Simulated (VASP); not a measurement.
Something may be wrong with this VASP 6.6.1 calculation of YbN.

Contents of INCAR:

```
SYSTEM = YbN
  PREC = Accurate
  ENCUT = 520
  EDIFF = 1E-6
  ISMEAR = 0
  SIGMA = 0.05
  LREAL = .False.
  LASPH = .True.
  NELM = 84
  ALGO = Normal
  ISIF = 2
  LWAVE = .False.
  LCHARG = .False.
  LNONCOLLINEAR = .True.
  MAGMOM = 0.707 0.707 0 0 0 0
  LORBIT = 11
  LMAXMIX = 6
  METAGGA = RSCAN
  LMIXTAU = .True.
  IBRION = 1
  NSW = 30
  EDIFFG = -0.02
  POTIM = 3.0
```

Contents of KPOINTS:

```
regular mesh
0
Gamma
  7 7 7
  0 0 0
```

The input POSCAR:

```
YbN
1.0
    0.0000000000      2.4547730700      2.4547730700
    2.4547730700      0.0000000000      2.4547730700
    2.4547730700      2.4547730700      0.0000000000
Yb N
1 1
Cartesian
    0.0000000000      0.0000000000      0.0000000000
    2.4547730700      2.4547730700      2.4547730700
```

Potentials or basis: VASP PAW PBE potentials, release 64 (Yb_2, N), 4f in core.

The run is started by

```bash
$ cat potpaw_PBE.64/Yb_2/POTCAR potpaw_PBE.64/N/POTCAR > POTCAR
$ mpirun -np 1 vasp_ncl > vasp.out
```

OUTCAR:

```text
SYSTEM = YbN
   PREC = Accurate
   ENCUT = 520
   EDIFF = 1E-6
   ISMEAR = 0
   LREAL = .False.
   LASPH = .True.
   NELM = 84
   ISIF = 2
   LNONCOLLINEAR = .True.
   LORBIT = 11
   METAGGA = RSCAN
   IBRION = 1
   NSW = 30
   EDIFFG = -0.02
   POTIM = 3.0

 ion  position               nearest neighbor table
   1  0.000  0.000  0.000-   2 2.45   2 2.45   2 2.45   2 2.45   2 2.45   2 2.45
   2  0.500  0.500  0.500-   1 2.45   1 2.45   1 2.45   1 2.45   1 2.45   1 2.45

  LATTYP: Found a face centered cubic cell.
 ALAT       =     4.9095461400

  Lattice vectors:

 A1 = (   0.0000000000,   2.4547730700,   2.4547730700)
 A2 = (   2.4547730700,   0.0000000000,   2.4547730700)
 A3 = (   2.4547730700,   2.4547730700,   0.0000000000)

Analysis of symmetry for initial positions (statically):
=====================================================================
 Subroutine PRICEL returns:
[... 185 lines left out ...]
  free energy    TOTEN  =       -78.23639417 eV

  energy without entropy =      -78.23193341  energy(sigma->0) =      -78.23416379

------------------------ aborting loop because hard stop was set ---------------------------------------

 total charge

# of ion       s       p       d       tot
------------------------------------------
    1        0.379   6.738   0.906   8.023
    2        1.283   2.295   0.000   3.578
--------------------------------------------------
tot          1.662   9.033   0.906  11.602

 magnetization (x)

# of ion       s       p       d       tot
------------------------------------------
    1       -0.008   0.077   0.043   0.113
    2        0.010   0.410   0.000   0.419
--------------------------------------------------
tot          0.002   0.487   0.043   0.532

 magnetization (y)

# of ion       s       p       d       tot
------------------------------------------
    1       -0.008   0.077   0.043   0.113
    2        0.010   0.410   0.000   0.419
--------------------------------------------------
tot          0.002   0.487   0.043   0.532

 magnetization (z)

# of ion       s       p       d       tot
------------------------------------------
    1        0.000   0.000   0.000   0.000
    2        0.000   0.000   0.000   0.000
--------------------------------------------------
tot          0.000   0.000   0.000   0.000
```

On the terminal:

```text
POSCAR found type information on POSCAR YbN
 POSCAR found :  2 types and       2 ions
[... 34 lines left out ...]

 soft stop encountered!  aborting job ...
```

Task: Diagnose the run.

Result: The calculation hadn't finished when its time ran out. The input holds a flaw that was put in on purpose: ionic step far too long (POTIM = 3; IBRION = 1).

Cost: the rSCAN relaxation behind this (2 atoms in its input) was stopped at its time limit after 6 min of wall time on one MPI rank of Intel Xeon Platinum 8488C (Sapphire Rapids). The host was shared with other jobs.
